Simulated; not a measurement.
# Calculated ³⁷Cl NMR of the central transition for SnCl2

Cell: an entry of the Crystallography Open Database (COD) whose atoms were relaxed with r2SCAN, the cell held.

```cif
data_SnCl2
_symmetry_space_group_name_H-M 'Pnma'
_symmetry_Int_Tables_number 62
_cell_length_a 7.7930
_cell_length_b 4.4300
_cell_length_c 9.2070
_cell_angle_alpha 90.000
_cell_angle_beta 90.000
_cell_angle_gamma 90.000
loop_
_atom_site_label
_atom_site_type_symbol
_atom_site_symmetry_multiplicity
_atom_site_Wyckoff_symbol
_atom_site_fract_x
_atom_site_fract_y
_atom_site_fract_z
Sn Sn 4 c 0.2307 0.2500 0.9306
Cl5 Cl 4 c 0.0221 0.2500 0.1534
Cl9 Cl 4 c 0.6440 0.2500 0.9253
```

One atom of each set is listed.

Level of theory: DFT, r2SCAN, plane waves and PAW, scalar-relativistic, 500 eV cutoff, Γ-centred 4×6×3 k-points, Fermi–Dirac smearing 0.01 eV.

³⁷Cl has I = 3/2 and Q = -63.93 mb (Pyykkö 2018); at 14.1 T its Larmor frequency is ν₀ = 49.0 MHz. Only the quadrupole interaction is simulated: positions count from each site's isotropic chemical shift, and shift anisotropy, dipolar and J coupling are left out.

Task: Give C_Q, η, the quadrupolar product P_Q = |C_Q|(1 + η²/3)^½, the second-order isotropic shift and the breadth of the pattern (static powder) for each Cl site.

Result: 

| site | first shell | C_Q (MHz) | η | P_Q (MHz) | δ_QIS (ppm) | breadth (kHz) |
| --- | --- | --- | --- | --- | --- | --- |
| Cl5 | 3 Sn at 2.62–3.06 Å | -10.5 | 0.02 | 10.5 | -1139 | 296 |
| Cl9 | 4 Sn at 2.76–3.35 Å | 10.9 | 0.71 | 11.8 | -1442 | 518 |

δ_QIS = −(ν_Q²/30ν₀²)[I(I+1) − 3/4](1 + η²/3) × 10⁶ ppm with ν_Q = 3|C_Q|/[2I(2I−1)]; it falls as 1/B₀² in ppm, and the breadth as 1/B₀ in kHz.

At Cl5 V_zz points along its shortest bond, to Sn (within 7°).

Without spin–orbit coupling (the program notes it for Sn) the gradients can shift by some per cent, and by up to a factor of two, as the program warns.

The relaxation (5 steps) took 5.3 min of wall time (5.2 min of CPU time) and 1.6 GiB at its peak, on 1 thread of Arm Neoverse V2 (aarch64; 28 cores open to the job, memory cap 3.0 GiB, no GPU), a shared host with a load of 0.6 a core.
